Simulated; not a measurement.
Input and command of a calculation (plane waves; scalar-relativistic PAW potentials unless the input names others):

```yaml
crystal:
  lattice:
    - [-1.5292611892, 1.5916800132, 1.5604706012]
    - [1.5292611892, -1.5916800132, 1.5604706012]
    - [1.5292611892, 1.5916800132, -1.5604706012]
  atoms:
    - { symbol: Pt, position: [0.0, 0.0, 0.0] }
basis:
  ecutwfc: 420
kpoints:
  mp_grid: { grid: [26, 26, 26] }
hamiltonian:
  xc: pbesol
  pseudopotentials: { kind: nc }
scf:
  occupations: { method: gaussian, width: 0.15 }
  max_iter: 75
output:
  forces: true
  eigenvalues: true
  stress: true
magnetization:
  spin_polarized: true
  spin_orbit: true
```

```bash
dft run input.yaml --threads 1 --pin off --max-ram 2560MiB --backend cpu --events-out ev --progress --plain --runs-dir out
```

Problem. What is wrong with this input?

Solution. The program refuses it, because of spin-orbit coupling on scalar files and without noncollinear: true (magnetization: not typed → {"spin_polarized": true, "spin_orbit": true}; hamiltonian.pseudopotentials: not typed → {"kind": "nc"}). Without those keys it is accepted.

Abridged log:
```
Error: 2 input errors — fix all and re-run
  1. inconsistent input (magnetization.spin_orbit, magnetization.noncollinear): true requires noncollinear: true — spin–orbit coupling acts on 2-spinor wavefunctions; set both flags
  2. inconsistent input (magnetization.spin_orbit, hamiltonian.pseudopotentials.kind): true requires a fully-relativistic hamiltonian.pseudopotentials.kind (nc_fr or paw_fr), or kind: all_electron without datasets and paw, which then solves Dirac's equation on LAPW. paw_fr resolves this project's PAW files (source: dft) by j as it reads them
```